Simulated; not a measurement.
Crystal: Na3Bi.

```
Bi Na
1.0
     5.44800    0.00000    0.00000
    -2.72400    4.71811    0.00000
     0.00000    0.00000    9.65500
Bi Na
2 6
Direct
  0.66667 0.33333 0.75000
  0.33333 0.66667 0.25000
  0.66667 0.33333 0.41700
  0.33333 0.66667 0.91700
  0.66667 0.33333 0.08300
  0.33333 0.66667 0.58300
  0.00000 0.00000 0.75000
  0.00000 0.00000 0.25000
```

```yaml
Program: an electronic-structure code
Task: relaxation of cell and atoms
Functional: RPBE
Potentials_or_basis: built-in PAW
Cutoff: "420 eV (not typed: the program's choice for these potentials)"
k_mesh: 5 × 5 × 3
Occupations: fermi-dirac, width 0.05 eV
Spin: no spin polarisation
```

At the start: volume 31.02 Å³/atom.

How do energy, volume and symmetry change on relaxing?

It ends after 5 steps and the volume is 33.31 Å³/atom (+7.4 %); space group P6_3/mmc (No. 194, to 0.05 Å).

The path:
| step | energy change (eV) | largest force (eV/Å) | volume (Å³) |
| --- | --- | --- | --- |
| 1 | 0.0000 | 0.0085 | 248.17 |
| 2 | -0.0519 | 0.0312 | 257.56 |
| 3 | -0.0673 | 0.0006 | 265.58 |
| 4 | -0.0674 | 0.0010 | 266.45 |
| 5 | -0.0683 | 0.0010 | 266.45 |

Final structure:
```xyz
8
Lattice="5.5713 0.0000 0.0000 -2.7857 4.8249 0.0000 0.0000 0.0000 9.9122" Properties=species:S:1:pos:R:3 pbc="T T T"
Bi    2.7857    1.6083    7.4341
Bi    0.0000    3.2166    2.4780
Na    2.7857    1.6083    4.1426
Na    0.0000    3.2166    9.0987
Na    2.7857    1.6083    0.8135
Na    0.0000    3.2166    5.7696
Na    0.0000    0.0000    7.4341
Na    0.0000    0.0000    2.4780
```

Caveat: the plane-wave basis is chosen anew once the cell has moved, so the energies of steps on either side of that aren't comparable; the PAW data sets come from PBE, with cores solved anew for the run's functional, which leaves a small shift of forces and pressure.

Cost: the RPBE cell relaxation behind this (8 atoms in its input) took 18 s on 4 threads of Arm Neoverse N1, with a peak memory of 0.67 GiB. Command: `dft run input.yaml --threads 4 --pin off --max-ram 11264MiB --backend cpu --events-out ev --progress --plain --runs-dir out`. The host was shared with other jobs. The program was a development build.
